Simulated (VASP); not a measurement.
The numbers below are computed, except where a source is named.
# Does it matter? ALGO in vacuum levels of a slab or layer

In 33 series on 27 materials only this choice changed; each option is compared with the first row's run of the same material. Wanted: face levels within 0.04 eV; energy within 2 meV/atom; forces within 0.02 eV/Å; in other series: face levels within 0.03 eV; gap on the mesh within 0.02 eV; energy within 2 meV/atom.

| ALGO | Runs | Within half of the tolerance | Further off | No result | Median time against the first row |
|---|---|---|---|---|---|
| Normal | 33 | 33 | 0 | 0 | 1 |
| Fast | 33 | 29 | 4 | 0 | 1.02 |
| All | 33 | 20 | 13 | 0 | 1.23 |

Times are compared on one kind of processor with the same number of cores, for runs of at least five seconds.

«All» is the riskiest: 13 of its 33 runs are further off or give no result. A miss can also stem from a series' other settings, which are as loose as its accuracy allows.

Materials: AlN, BP, BeS, BeTe, Bi₂Se₃, Bi₂Te₃, CaSe, CdTe, GaAs, GaN, GaP, GaSb, HfO₂, HfS₂, HgSe, HgTe, InAs, InP, InSe, MgI₂, MgSe, P, SiC, WS₂, ZnO, ZnS, ZnSe.

Time and hardware: 33 timed runs behind this (inputs of 3 to 8 atoms) needed 4.7 to 80 min of wall time each (median 15 min), on 4 MPI ranks of various AMD EPYC and Intel Xeon processors. Launch command: `mpirun -np 4 vasp_std > vasp.out`. The hosts were shared, so the times are rough.
